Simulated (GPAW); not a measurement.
LuAs:

```
Lu As
1.0
     0.00000    2.83819    2.83819
     2.83819    0.00000    2.83819
     2.83819    2.83819    0.00000
Lu As
1 1
Direct
  0.50000 0.50000 0.50000
  0.00000 0.00000 0.00000
```

The cell is a database's computed one.

Program: GPAW 26.7.0. Alike in all runs: potentials or basis GPAW PAW data sets (gpaw-data 1.2.1), pw; no spin polarisation; cell as given; k mesh 8 × 8 × 8; cutoff (eV) 800. Hardware: 1 thread of Arm Neoverse V2, on a shared host.

**Question.** Order these runs on this cell by their wall time, lowest first.
A. task band structure; level PBE; smearing fermi-dirac 0.05 eV; band path GXWKGLUWLK,UX; band points 80
B. task single point; level PBE; smearing gaussian 0.012 eV
C. task band structure; level r2SCAN; smearing fermi-dirac 0.05 eV; band path GXWKGLUWLK,UX; band points 80

**Answer.** B (33 s), A (93 s), C (280 s).

Caveats: one-centre terms of the f shell are cut off.
